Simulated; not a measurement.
A calculation with the program of MnSe (ASE script, structure from a CIF):

run.py

```python
import json

import ase.io
import numpy as np
import spglib
from ase.calculators.calculator import CalculationFailed, Calculator
from ase.stress import full_3x3_to_voigt_6_stress
from ase.units import GPa

import dft as az

class DftCalculator(Calculator):
    implemented_properties = ["energy", "free_energy", "forces", "stress", "magmom"]

    def calculate(self, atoms, properties, system_changes):
        super().calculate(atoms, properties, system_changes)
        structure = atoms.copy()
        structure.set_constraint()
        structure.set_momenta(None)
        structure.set_masses(None)
        outcome = (
            az.Crystal.from_ase(structure)
            .calculation()
            .basis(xc_grid=2)
            .kpoints(8, 8, 8)
            .functional("pbe", dispersion="d4")
            .pseudopotentials(kind="paw")
            .hubbard(projectors="all-electron-atomic")
            .hubbard("Mn", "d", u_eff=4.5)
            .spin("collinear")
            .scf(tolerance=2e-10)
            .occupations(method="fermi_dirac", width=0.05)
            .forces()
            .stress()
            .run(threads=2)
        )
        if not outcome.report["converged"]:
            raise CalculationFailed("SCF not converged")
        report = outcome.report
        self.results = {
            "free_energy": report["lagrangian_ev"],
            "energy": report["lagrangian_ev"],
            "forces": np.array(report["forces_ev_ang"]),
            "stress": -GPa * full_3x3_to_voigt_6_stress(report["stress_gpa"]),
            "magmom": report["magnetization_mub"],
        }

np.set_printoptions(precision=5, suppress=True, linewidth=110)
atoms = ase.io.read("MnSe.cif")
cell, frac, numbers = spglib.find_primitive((atoms.cell[:], atoms.get_scaled_positions(), atoms.numbers), symprec=1e-5)
atoms = ase.Atoms(numbers, cell=cell, scaled_positions=frac, pbc=True)
atoms.set_initial_magnetic_moments([0.0, 4.0])
atoms.calc = DftCalculator()
print(f"free energy {atoms.get_potential_energy():.6f} eV")
print("forces (eV/A)", atoms.get_forces(), sep="\n")
print("stress (GPa, Voigt, tension positive)", atoms.get_stress() / GPa, sep="\n")
print(f"moment {atoms.get_magnetic_moment():.4f} muB")
```

MnSe.cif

```cif
data_MnSe
_cell_length_a 5.66046697
_cell_length_b 5.66046697
_cell_length_c 5.66046697
_cell_angle_alpha 90.00000000
_cell_angle_beta 90.00000000
_cell_angle_gamma 90.00000000
_space_group_name_H-M_alt 'F-43m'
_space_group_name_Hall 'F -4 2 3'
_space_group_IT_number 216
loop_
_space_group_symop_operation_xyz
'x,y,z'
'y,-x,-z'
'-x,-y,z'
'-y,x,-z'
'x,-y,-z'
'y,x,z'
'-x,y,-z'
'-y,-x,z'
'z,x,y'
'-z,y,-x'
'z,-x,-y'
'-z,-y,x'
'-z,x,-y'
'z,y,x'
'-z,-x,y'
'z,-y,-x'
'y,z,x'
'-x,-z,y'
'-y,z,-x'
'x,-z,-y'
'-y,-z,x'
'x,z,y'
'y,-z,-x'
'-x,z,-y'
'x,y+1/2,z+1/2'
'y,-x+1/2,-z+1/2'
'-x,-y+1/2,z+1/2'
'-y,x+1/2,-z+1/2'
'x,-y+1/2,-z+1/2'
'y,x+1/2,z+1/2'
'-x,y+1/2,-z+1/2'
'-y,-x+1/2,z+1/2'
'z,x+1/2,y+1/2'
'-z,y+1/2,-x+1/2'
'z,-x+1/2,-y+1/2'
'-z,-y+1/2,x+1/2'
'-z,x+1/2,-y+1/2'
'z,y+1/2,x+1/2'
'-z,-x+1/2,y+1/2'
'z,-y+1/2,-x+1/2'
'y,z+1/2,x+1/2'
'-x,-z+1/2,y+1/2'
'-y,z+1/2,-x+1/2'
'x,-z+1/2,-y+1/2'
'-y,-z+1/2,x+1/2'
'x,z+1/2,y+1/2'
'y,-z+1/2,-x+1/2'
'-x,z+1/2,-y+1/2'
'x+1/2,y,z+1/2'
'y+1/2,-x,-z+1/2'
'-x+1/2,-y,z+1/2'
'-y+1/2,x,-z+1/2'
'x+1/2,-y,-z+1/2'
'y+1/2,x,z+1/2'
'-x+1/2,y,-z+1/2'
'-y+1/2,-x,z+1/2'
'z+1/2,x,y+1/2'
'-z+1/2,y,-x+1/2'
'z+1/2,-x,-y+1/2'
'-z+1/2,-y,x+1/2'
'-z+1/2,x,-y+1/2'
'z+1/2,y,x+1/2'
'-z+1/2,-x,y+1/2'
'z+1/2,-y,-x+1/2'
'y+1/2,z,x+1/2'
'-x+1/2,-z,y+1/2'
'-y+1/2,z,-x+1/2'
'x+1/2,-z,-y+1/2'
'-y+1/2,-z,x+1/2'
'x+1/2,z,y+1/2'
'y+1/2,-z,-x+1/2'
'-x+1/2,z,-y+1/2'
'x+1/2,y+1/2,z'
'y+1/2,-x+1/2,-z'
'-x+1/2,-y+1/2,z'
'-y+1/2,x+1/2,-z'
'x+1/2,-y+1/2,-z'
'y+1/2,x+1/2,z'
'-x+1/2,y+1/2,-z'
'-y+1/2,-x+1/2,z'
'z+1/2,x+1/2,y'
'-z+1/2,y+1/2,-x'
'z+1/2,-x+1/2,-y'
'-z+1/2,-y+1/2,x'
'-z+1/2,x+1/2,-y'
'z+1/2,y+1/2,x'
'-z+1/2,-x+1/2,y'
'z+1/2,-y+1/2,-x'
'y+1/2,z+1/2,x'
'-x+1/2,-z+1/2,y'
'-y+1/2,z+1/2,-x'
'x+1/2,-z+1/2,-y'
'-y+1/2,-z+1/2,x'
'x+1/2,z+1/2,y'
'y+1/2,-z+1/2,-x'
'-x+1/2,z+1/2,-y'
loop_
_atom_site_label
_atom_site_type_symbol
_atom_site_symmetry_multiplicity
_atom_site_Wyckoff_symbol
_atom_site_fract_x
_atom_site_fract_y
_atom_site_fract_z
_atom_site_occupancy
Se1 Se 4 c 0.2500000000 0.2500000000 0.2500000000 1
Mn1 Mn 4 a 0.0000000000 0.0000000000 0.0000000000 1
```

Potentials or basis: built-in PAW.

Run with:

```console
$ python run.py
```

The cell isn't the ideal one: volume scaled by 0.92.

Q: Write the same calculation in another form: native input, structure typed inline.

A: As run:

File input.yaml:

```yaml
crystal:
  lattice:
    - [0.0, 2.830233485, 2.830233485]
    - [2.830233485, 0.0, 2.830233485]
    - [2.830233485, 2.830233485, 0.0]
  atoms:
    - { symbol: Se, position: [0.25, 0.25, 0.25] }
    - { symbol: Mn, position: [0.0, 0.0, 0.0], spin: 4.0 }
hamiltonian:
  xc: pbe
  pseudopotentials: { kind: paw }
  dispersion: d4
  hubbard:
    sites: [{ species: Mn, l: d, u_eff: 4.5 }]
    projectors: all-electron-atomic
magnetization:
  spin_polarized: true
kpoints:
  mp_grid: { grid: [8, 8, 8] }
scf:
  occupations: { method: fermi_dirac, width: 0.05 }
output:
  forces: true
  stress: true
  eigenvalues: true
```

Potentials or basis: built-in PAW.

Run with:

```sh
$ dft run input.yaml --threads 2 --pin off --max-ram 5120MiB --backend cpu --events-out ev --progress --plain --runs-dir out
```

Both were run:

|  | ASE script, structure from a CIF | native input, structure typed inline |
| --- | --- | --- |
| Pressure | 12.9 GPa | 12.9 GPa |
| Band gap on the k mesh | 0.57 eV | 0.57 eV, indirect (least direct gap 0.79 eV) |
| Net moment | 5.00 μB per cell | 5.00 μB per cell |
| Absolute moment | 5.00 μB per cell | 5.00 μB per cell |
| Site moments | Se +0.03; Mn +4.36 μB | Se +0.03; Mn +4.36 μB |

Keys that steer only the numerical path or the files written may differ.

Caveat: the magnetic or orbital state may not be the lowest; a cell with one magnetic atom can't hold antiferromagnetic order, which such compounds often take.

Timing: of two timed runs behind this (PBE+D4+U single point; inputs of 2 atoms), the shorter took 4 s of wall time and the longer 4.9 s, on 2 threads of Arm Neoverse V2. The hosts were shared, so the times are rough. The program was a development build.
